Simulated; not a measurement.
Method: r²SCAN, scalar-relativistic; collinear spin; PAW, 500 eV, Γ-centred 8×8×4 mesh, 0.05 eV Gaussian smearing. The datasets are the program's generated set soft_2.

The calculation on XCd2P2, where X is one element, gave:

| Quantity | Value |
| --- | --- |
| Space group | P-3m1 (No. 164) |
| Conventional cell | a = 4.335 Å, b = 4.335 Å, c = 7.115 Å, α = 90.00°, β = 90.00°, γ = 120.00° |
| Volume | 23.16 Å³/atom |
| Band gap | 0.04 eV (close to the smearing width) |
| Smallest direct gap | 0.05 eV (over both spins) |
| Magnetic state | ferromagnetic (the only order tried) |
| Site spin moments | X 6.84 μB |
| Spin moment of the cell | 7.00 μB |
| Bader charges | Cd 0.55; X 1.41; P -1.25 e |
| f electrons (orthogonalised atomic orbitals) | X 6.94 |
| Formation energy from the elements (0 K, uncorrected) | -0.77 eV/atom |
| Bulk modulus (Birch–Murnaghan) | 60 GPa |
| Pressure derivative B0′ | 4.2 |

Sites: Cd on 2d, X on 1a, P on 2d.

Task: Which element is X?
A. Eu
B. Pm
C. Tb
D. Gd

Result: A. X is Eu, so the compound is EuCd2P2.

The chain of runs began from a structure of the Materials Project database, expanded in volume; all values here are this work's own. Such entries can be computed or ordered models and not known phases.

Semilocal functionals without a U place occupied f levels too high and empty ones too low, so gaps that touch them come out too small. For elements this heavy, spin–orbit coupling would shift levels and gaps; it isn't included here. The run wasn't fully tested for a lower electronic state. Site moments are of spin, integrated over atomic spheres. Only parallel moments were tried, so the real magnetic order may be another.

Time and hardware: 6 of the runs behind this (inputs of 5 atoms) took 79 to 87 s of wall time each (median 83 s), on 4 threads of Arm Neoverse V1. Launch command: `dft run input.yaml --threads 4 --pin off --max-ram 7168MiB --backend cpu --events-out ev --progress --plain --runs-dir out`. The hosts were shared with other jobs. The program was a development build.
